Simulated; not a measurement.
The system is FeNi (Tetrataenite).

```
Ni Fe
1.0
     2.53300    0.00000    0.00000
     0.00000    2.53300    0.00000
     0.00000    0.00000    3.58200
Ni Fe
1 1
Direct
  0.50000 0.50000 0.50000
  0.00000 0.00000 0.00000
```

Alike in all runs: program unnamed; functional PBE; potentials or basis built-in PAW; cutoff 420 eV (not typed: the program's choice for these potentials); k mesh 10 × 10 × 8; occupations fermi-dirac, width 0.05 eV.

Starts and where they ended:

```csv
start,free energy over the lowest (meV/atom),net moment (μB),site or absolute moments (μB),gap
"collinear spin, random start of up to 2.41 μB",0.0,-3.31,Ni -0.70; Fe -2.71,none (metal or under the smearing width)
"collinear spin, antiferromagnetic start of up to 3 μB",0.0,-3.31,Ni -0.70; Fe -2.71,none (metal or under the smearing width)
no spin polarisation,326.4,-,-,none (metal or under the smearing width)
"collinear spin, ferrimagnetic start of up to 1.5 μB",0.0,-3.31,Ni -0.70; Fe -2.71,none (metal or under the smearing width)
"collinear spin, ferromagnetic start of up to 3 μB",0.0,3.31,Ni +0.70; Fe +2.71,none (metal or under the smearing width)
```

Allowing spin polarisation gains 326 meV/atom. A still lower state may exist.

Caveats: the starting moments weren't kept (some runs).

Cost: 5 timed runs behind this (PBE single point; inputs of 2 atoms) took 0.74 to 4.4 s of wall time each (median 3.6 s), on 2 threads of Intel Xeon 6975P-C (Granite Rapids). Launch command: `dft run input.yaml --threads 2 --pin off --max-ram 5632MiB --backend cpu --events-out ev --progress --plain --runs-dir out`. The hosts were shared, so the times are rough. The program was a development build.
